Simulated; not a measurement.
The system is TaTi.

```xyz
2
Lattice="1.6329 -2.2975 0.0000 1.6329 2.2975 0.0000 0.0000 0.0000 4.6841" Properties=species:S:1:pos:R:3 pbc="T T T"
Ta    0.0000    0.0000    0.0000
Ti    1.6329    0.0000    2.3421
```

The cell comes from a database or a generator and needn't be the stable form of this composition.

Base run:

```yaml
Program: an electronic-structure code
Functional: PBEsol
Potentials_or_basis: all-electron LAPW, scalar-relativistic
Cutoff: 272 eV
Density_cutoff: 1089 eV
Basis_error_allowed: 0.001 eV/atom
k_mesh: 10 × 10 × 6
Occupations: fermi-dirac, width 0.05 eV
Spin: no spin polarisation
```

Its results: pressure -4.4 GPa.

**Question.** The run is repeated on the same cell with these changes: functional from PBEsol to LDA. What comes out?

**Answer.** Pressure -9.2 GPa.

LDA binds more tightly than PBEsol, so the same cell stands under less pressure.

Not every run made on this cell is shown here.

Wall times with 2 atoms in the input: LDA band structure, 44 s; PBEsol band structure, 44 s. They ran on one thread of Arm Neoverse V2. This isn't a like-for-like benchmark. The hosts were shared with other jobs. The program was a development build.
